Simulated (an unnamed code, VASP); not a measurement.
CaF2: VASP beside the unnamed code

The input INCAR:

```
SYSTEM = CaF2
ALGO = Fast
EDIFF = 1E-6
ENCUT = 520
GGA = PE
ISIF = 2
ISMEAR = -1
LASPH = .TRUE.
LCHARG = .TRUE.
LELF = .TRUE.
LREAL = .FALSE.
LVHAR = .TRUE.
LWAVE = .FALSE.
NELM = 60
PREC = Accurate
SIGMA = 0.05
```

File KPOINTS:

```
k-points
0
G
  7 7 9
  0 0 0
```

File POSCAR:

```
CaF2
1.0
    3.8995559200      0.0000000000      0.0000000000
    0.0000000000      3.7495730000      0.0000000000
    0.0000000000      0.0000000000      3.0228940000
Ca F
1 2
Direct
    0.0000000000      0.0000000000      0.5000000000
    0.5000000000      0.0000000000      0.0000000000
    0.0000000000      0.5000000000      0.0000000000
```

The input input.yaml:

```yaml
crystal:
  lattice:
    - [3.89955592, 0.0, 0.0]
    - [0.0, 3.749573, 0.0]
    - [0.0, 0.0, 3.022894]
  atoms:
    - { symbol: Ca, position: [0.0, 0.0, 0.5] }
    - { symbol: F, position: [0.5, 0.0, 0.0] }
    - { symbol: F, position: [0.0, 0.5, 0.0] }
hamiltonian:
  xc: pbe
  pseudopotentials: { kind: paw }
kpoints:
  mp_grid: { grid: [7, 7, 9] }
scf:
  occupations: { method: fermi_dirac, width: 0.05 }
output:
  forces: true
  stress: true
  eigenvalues: true
```

Change from the starting cell: strain = 0.04.

Alike in both runs: task single point; functional PBE; k mesh 7 × 7 × 9; occupations fermi-dirac, width 0.05 eV; no spin polarisation.

|  | VASP | unnamed code |
| --- | --- | --- |
| version | VASP 6.6.1 | unnamed code |
| potentials or method | VASP PAW PBE potentials, release 64 (Ca_sv, F) | unnamed-code PAW |
| plane-wave cutoff (eV) | 520 | 420 |
| valence electrons in the cell | 24 | 24 |

```tsv
	VASP	unnamed code	unnamed code less VASP
gap on the k mesh at the Fermi level (eV)	5.19	5.20	+0.010
least direct gap on the mesh (eV)	5.66	5.67	+0.009
pressure (GPa)	-2.5	-2.7	-0.18
largest component of the traceless stress (GPa)	3.16	3.06	-0.103
```

With one functional, cell and mesh, what is left measures potentials, basis and numerics.

Caveats: an odd mesh through Γ misses points on the zone boundary, where band edges often lie (VASP); odd divisions of the mesh miss points on the zone boundary, where band edges often lie, so the gap on the mesh can be too wide (unnamed code); the pressure holds a Pulay correction of +0.5 GPa for the finite cutoff (unnamed code).

Cost of the runs:

- unnamed code: 1.6 s of wall time on 2 threads of an Arm Neoverse V2, started by `dft run input.yaml --threads 2 --pin off --max-ram 5632MiB --backend cpu --events-out ev --progress --plain --runs-dir out`.

Each time is that of a single run on a host shared with other jobs, which can slow it. A run may also have computed things that aren't shown. The unnamed code was a development build. These times show the scale of the cost.
